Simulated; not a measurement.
Two states of CuF2

```
Cu F
1.0
     4.65750    0.00000    0.00000
     0.00000    4.60677    0.00000
    -0.39129    0.00000    3.34603
Cu F
2 4
Cartesian
  0.0000 0.0000 0.0000
  2.1331 2.3034 1.6730
  1.3800 1.3820 0.1472
  0.7531 3.6854 1.5258
  2.8862 3.2247 3.1988
  3.5131 0.9214 1.8202
```

The numbers come from plane-wave PAW DFT: PBE0, 420 eV, 4×4×5 Γ-centred k points, fermi-dirac occupations (width 0.1 eV). Nothing was relaxed.

State A: Cu1 up, Cu2 up (collinear spin). State B: Cu1 up, Cu2 down (collinear spin).

Problem. Which state is lower, and how do they differ?

Solution. State B is lower by 4.7 meV an atom at zero smearing.

```csv
state,free energy (meV/atom),largest moment in a small sphere (μB),net moment (μB/cell),gap on mesh (eV),pressure (GPa),largest force (eV/Å)
A,4.7,0.84,2.00,4.83,-3.0,0.23
B,0.0,0.83,0.00,5.27,-3.2,0.27
```

Origin: a database entry at a rescaled volume. Caveats: an odd or shifted mesh can miss the band edges, so this level's true gap may be smaller; the exchange threshold is loose for a stress; the SCF threshold is loose for a stress.

Of two timed runs behind this (inputs of 6 atoms), the shorter took 4 min of wall time and the longer 4.1 min, on 2 threads (processor not recorded). Launch command: `dft run input.yaml --threads 2 --pin off --max-ram 5120MiB --backend cpu --events-out ev --progress --plain --runs-dir out`. The program was a development build.
